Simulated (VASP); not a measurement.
# FeS2 (Marcasite) (Pnnm) in VASP: further runs, part 2 of 2

VASP 6.6.1. The steps go on from the part before.

### Step 4. Single point, r2SCAN

This run uses another cell than the first one, of 13.44 Å³/atom, 1.005 times its volume.

Input file POSCAR:

```
FeS2
1.0
    4.4400000000      0.0000000000      0.0000000000
    0.0000000000      5.3900000000      0.0000000000
    0.0000000000      0.0000000000      3.3700000000
Fe S
2 4
Direct
    0.0000000000      0.0000000000      0.0000000000
    0.5000000000      0.5000000000      0.5000000000
    0.2097173473      0.3734688320      0.0000000000
    0.2902826527      0.8734688320      0.5000000000
    0.7902826527      0.6265311680      0.0000000000
    0.7097173473      0.1265311680      0.5000000000
```

Input file INCAR.step1:

```
SYSTEM = FeS2
PREC = Accurate ; ENCUT = 660
ISMEAR = 0 ; SIGMA = 0.01
LREAL = .FALSE. ; LASPH = .TRUE.
NELM = 120 ; NBANDS = 29
GGA = PE ; ALGO = Normal
EDIFF = 1E-5 ; LWAVE = .TRUE.
LCHARG = .FALSE. ; GGA_COMPAT = .FALSE.
```

Input file INCAR.step2:

```
SYSTEM = FeS2
PREC = Accurate ; ENCUT = 660
EDIFF = 1E-6 ; ISMEAR = 0
SIGMA = 0.01 ; LREAL = .FALSE.
LASPH = .TRUE. ; NELM = 120
ALGO = Normal ; ISIF = 2
LWAVE = .FALSE. ; LCHARG = .FALSE.
METAGGA = R2SCAN ; LMIXTAU = .TRUE.
NBANDS = 29 ; ISTART = 1
GGA_COMPAT = .FALSE.
```

Input file KPOINTS:

```
Automatic mesh
0
G
  6 6 8
  0 0 0
```

Potentials or basis: VASP PAW PBE potentials, release 64 (Fe, S).

Command:

```sh
$ cat potpaw_PBE.64/Fe/POTCAR potpaw_PBE.64/S/POTCAR > POTCAR
$ cp INCAR.step1 INCAR
$ mpirun -np 1 vasp_std > vasp.out
$ cp INCAR.step2 INCAR
$ mpirun -np 1 vasp_std > vasp.out
```

OUTCAR:

```text
SYSTEM = FeS2
   PREC = Accurate
   ENCUT = 660
   EDIFF = 1E-6
   ISMEAR = 0
   LREAL = .FALSE.
   LASPH = .TRUE.
   NELM = 120
   ISIF = 2
   METAGGA = R2SCAN
   ISTART = 1

 ion  position               nearest neighbor table
   1  0.000  0.000  0.000-   3 2.22   5 2.22   4 2.23   6 2.23   4 2.23   6 2.23
   2  0.500  0.500  0.500-   4 2.22   6 2.22   5 2.23   3 2.23   3 2.23   5 2.23
   3  0.210  0.373  0.000-   1 2.22   2 2.23   2 2.23   5 2.31
   4  0.290  0.873  0.500-   2 2.22   1 2.23   1 2.23   6 2.31
   5  0.790  0.627  0.000-   1 2.22   2 2.23   2 2.23   3 2.31
   6  0.710  0.127  0.500-   2 2.22   1 2.23   1 2.23   4 2.31

  LATTYP: Found a simple orthorhombic cell.
 ALAT       =     3.3700000000
 B/A-ratio  =     1.3175074184
 C/A-ratio  =     1.5994065282

  Lattice vectors:

 A1 = (   0.0000000000,   0.0000000000,   3.3700000000)
 A2 = (   4.4400000000,   0.0000000000,   0.0000000000)
 A3 = (   0.0000000000,   5.3900000000,   0.0000000000)

Analysis of symmetry for initial positions (statically):
=====================================================================
 Subroutine PRICEL returns:
[... 178 lines left out ...]
  free energy    TOTEN  =       -63.80783517 eV

  energy without entropy =      -63.80783517  energy(sigma->0) =      -63.80783517

 E-fermi :   7.6839     XC(G=0): -12.4794

 val. band max:        7.5701786497   @ k =   0.3333   0.0000   0.0000
 cond. band min:       8.7914251244   @ k =   0.0000   0.3333   0.0000
 fundamental gap:      1.2212464747
 Fermi energy:         7.6839108688

 k-point     1 :       0.0000    0.0000    0.0000
  band No.  band energies     occupation
      1      -9.7234      2.00000
      2      -7.1196      2.00000
      3      -5.4462      2.00000
      4      -4.6851      2.00000
      5      -0.2777      2.00000
      6       1.2883      2.00000
[... 757 lines left out ...]
     28      14.5073      0.00000
     29      16.0185      0.00000

 [... further k-points ...]
[... 5 lines left out ...]
  --------------------------------------------------------------------------------------
  -------------------------------------------------------------------------------------
  Total       -0.1745918      0.2816365      1.0027243     -0.0000000      0.0000000      0.0000000
  in kB       -3.4684297      5.5949721     19.9200521     -0.0000000      0.0000000      0.0000000
  external PRESSURE =       7.3488648 kB  Pullay stress =       0.0000000 kB

 VOLUME and BASIS-vectors are now :
 -----------------------------------------------------------------------------
  energy-cutoff  :      660.00
  volume of cell :       80.65
      direct lattice vectors                 reciprocal lattice vectors
     4.440000000  0.000000000  0.000000000     0.225225225  0.000000000  0.000000000
     0.000000000  5.390000000  0.000000000     0.000000000  0.185528757  0.000000000
     0.000000000  0.000000000  3.370000000     0.000000000  0.000000000  0.296735905

 POSITION                                       TOTAL-FORCE (eV/Angst)
 -----------------------------------------------------------------------------------
      0.00000      0.00000      0.00000        -0.000000      0.000000      0.000000
      2.22000      2.69500      1.68500        -0.000000      0.000000      0.000000
      0.93115      2.01300      0.00000        -0.511685      0.226600     -0.000000
      1.28885      4.70800      1.68500         0.511685      0.226600      0.000000
      3.50885      3.37700      0.00000         0.511685     -0.226600      0.000000
      3.15115      0.68200      1.68500        -0.511685     -0.226600     -0.000000
 -----------------------------------------------------------------------------------
    total drift:                               -0.000000      0.000000     -0.000000

  FREE ENERGIE OF THE ION-ELECTRON SYSTEM (eV)
  ---------------------------------------------------
  free  energy   TOTEN  =       -63.8078351733 eV

  energy  without entropy=      -63.8078351733  energy(sigma->0) =      -63.80783517
```

OUTCAR.step1:

```text
SYSTEM = FeS2
   PREC = Accurate
   ENCUT = 660
   ISMEAR = 0
   LREAL = .FALSE.
   LASPH = .TRUE.
   NELM = 120
[... 1008 lines left out ...]
      1.28885      4.70800      1.68500         0.252134      0.104969      0.000000
      3.50885      3.37700      0.00000         0.252134     -0.104969      0.000000
      3.15115      0.68200      1.68500        -0.252134     -0.104969      0.000000
 -----------------------------------------------------------------------------------
    total drift:                               -0.000000      0.000000     -0.000000

  FREE ENERGIE OF THE ION-ELECTRON SYSTEM (eV)
  ---------------------------------------------------
  free  energy   TOTEN  =       -36.0871102965 eV

  energy  without entropy=      -36.0871102965  energy(sigma->0) =      -36.08711030
```

OSZICAR.step1:

```text
N       E                     dE             d eps       ncg     rms          rms(c)
DAV:   1     0.373756642067E+03    0.37376E+03   -0.20659E+04  4656   0.174E+03
DAV:   2     0.686330920419E+01   -0.36689E+03   -0.34987E+03  4680   0.376E+02
DAV:   3    -0.369685798256E+02   -0.43832E+02   -0.41188E+02  5928   0.137E+02
DAV:   4    -0.394637657315E+02   -0.24952E+01   -0.24645E+01  5912   0.328E+01
DAV:   5    -0.395544224431E+02   -0.90657E-01   -0.90596E-01  6117   0.614E+00    0.276E+01
DAV:   6    -0.504446932345E+02   -0.10890E+02   -0.63476E+01  6510   0.125E+02    0.382E+01
DAV:   7    -0.356855843530E+02    0.14759E+02   -0.37689E+01  5628   0.126E+02    0.889E+00
DAV:   8    -0.362266458556E+02   -0.54106E+00   -0.68867E+00  5307   0.118E+01    0.508E+00
DAV:   9    -0.360895638375E+02    0.13708E+00   -0.35899E-01  6923   0.772E+00    0.143E+00
DAV:  10    -0.360870738981E+02    0.24899E-02   -0.57838E-02  7261   0.159E+00    0.465E-01
DAV:  11    -0.360873790446E+02   -0.30515E-03   -0.22219E-03  6276   0.446E-01    0.237E-01
DAV:  12    -0.360871376591E+02    0.24139E-03   -0.32133E-04  7311   0.199E-01    0.123E-01
DAV:  13    -0.360871035113E+02    0.34148E-04   -0.16548E-04  7180   0.856E-02    0.439E-02
DAV:  14    -0.360871102965E+02   -0.67851E-05   -0.78855E-06  3330   0.230E-02
   1 F= -.36087110E+02 E0= -.36087110E+02  d E =-.452032E-16
```

Wall time 6.1 min (1 thread of Intel Xeon 6975P-C (Granite Rapids), shared host); peak memory 0.38 GiB.

Results:

```
Free energy            : -63.8078 eV
Pressure               : 0.7 GPa
Largest force          : 0.560 eV/Å
Band gap on the k mesh : 1.22 eV, indirect (least direct gap 1.54 eV)
```

Forces on the atoms (eV/Å):
```
Fe   0.000  0.000  0.000
Fe   0.000  0.000  0.000
S   -0.512  0.227  0.000
S    0.512  0.227  0.000
S    0.512 -0.227  0.000
S   -0.512 -0.227  0.000
```

Stress tensor (GPa, compression positive):
```
-0.35  0.00  0.00
 0.00  0.56  0.00
 0.00  0.00  1.99
```

Caveat: the PAW data sets were made with another functional, which shifts forces and pressure a little. A k mesh can miss the band edges.

### Step 5. Overview

| task | level | potentials or basis | cell | k mesh | cutoff (eV) | gap on the mesh (eV) | pressure (GPa) | largest force (eV/Å) |
| --- | --- | --- | --- | --- | --- | --- | --- | --- |
| relaxation of the atoms | LDA | VASP PAW LDA potentials, release 64 (Fe, S) | atoms relaxed from a = 4.418, b = 5.390, c = 3.370 Å, 6 atoms | 6 × 4 × 6 | 520 | 0.80 | -8.3 | - |
| single point | LDA | VASP PAW LDA potentials, release 64 (Fe, S) | a = 4.418, b = 5.390, c = 3.370 Å, 6 atoms | 6 × 4 × 6 | 600 | 0.80 | -8.2 | 0.05 |
| single point | r2SCAN | VASP PAW PBE potentials, release 64 (Fe, S) | a = 4.440, b = 5.390, c = 3.370 Å, 6 atoms | 6 × 6 × 8 | 660 | 1.22 | 0.7 | 0.56 |

Alike in all rows: no spin polarisation; smearing gaussian 0.01 eV.

Caveats: the PAW data sets were made with another functional, which shifts forces and pressure a little (some runs).

Total energies depend on the potentials used, so only differences within one code and one set of settings carry meaning.
